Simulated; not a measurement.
# Si: two-dimensional strain map

Theory: DFT PBEsol, scalar-relativistic, plane waves, PAW. Settings: plane waves to 420 eV, k-mesh 10×10×10 (Γ-centred), Gaussian smearing 0.03 eV. No spin polarisation. Energies are free energies at this smearing, counted from the undisturbed cell; pressure is positive in compression.

Reference structure (as given, not relaxed at this level; it stands at -0.3 GPa; this form isn't the usual structure):

```xyz
4
Lattice="-3.3254 3.3254 1.9224 3.3254 -3.3254 1.9224 3.3254 3.3254 -1.9224" Properties=species:S:1:pos:R:3 pbc="T T T"
Si    1.1892    1.1892    0.0000
Si    2.1363    2.1363    1.9224
Si    2.1363   -2.1363    1.9224
Si   -2.1363    2.1363    1.9224
```

The cell is strained by p along both x and y and by q along z, fractional coordinates fixed. Points are written (p, q).

p was sampled at -0.030, -0.015, 0.000, 0.015, 0.030 and q at -0.030, -0.015, 0.000, 0.015, 0.030.

Q: Where on the computed points is the energy highest, and how high?

A: At (-0.030, -0.030): 46.6 meV/atom.

Q: Away from (0, 0), which computed point is lowest?

A: (0.000, -0.015): 2.4 meV/atom.

The map, in meV/atom:

```csv
p \ q,-0.030,-0.015,0.000,0.015,0.030
-0.030,46.6,33.0,26.6,26.6,32.6
-0.015,21.5,10.1,5.8,7.9,15.7
0.000,11.8,2.4,0.0,3.8,13.3
0.015,15.7,8.3,7.6,12.9,23.7
0.030,31.7,26.0,26.9,33.6,45.5
```

Run times: 25 of the runs behind this (PBEsol single point; inputs of 4 atoms) took 2 to 2.8 s of wall time each (median 2.2 s), on one thread (processor not recorded). The program was a development build.
